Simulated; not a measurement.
**CuPd (Skaergaardite): the effect of functional**

CuPd (Skaergaardite):

```
CELL_PARAMETERS angstrom
2.98800 0.00000 0.00000
0.00000 2.98800 0.00000
0.00000 0.00000 2.98800
ATOMIC_POSITIONS crystal
Pd 0.50000 0.50000 0.50000
Cu 0.00000 0.00000 0.00000
```

Alike in all runs:

* Program: an electronic-structure code
* Task: band structure
* Potentials or basis: all-electron LAPW, scalar-relativistic
* Cutoff: 296 eV (chosen from the basis error)
* Basis error allowed: 0.001 eV/atom
* k mesh: 9 × 9 × 9
* Occupations: fermi-dirac, width 0.05 eV
* Spin: no spin polarisation

Task: One run gave: pressure -4.6 GPa. Which functional did it use?
A. PBEsol
B. r2SCAN
C. LDA

Result: A.

```csv
functional,pressure (GPa)
PBEsol,-4.6
LDA,-10.5
r2SCAN,-1.3
```

Time and hardware: 3 timed runs behind this (inputs of 2 atoms) took 14 to 18 s of wall time each, on one thread of Arm Neoverse V2. The hosts were shared with other jobs. The program was a development build.
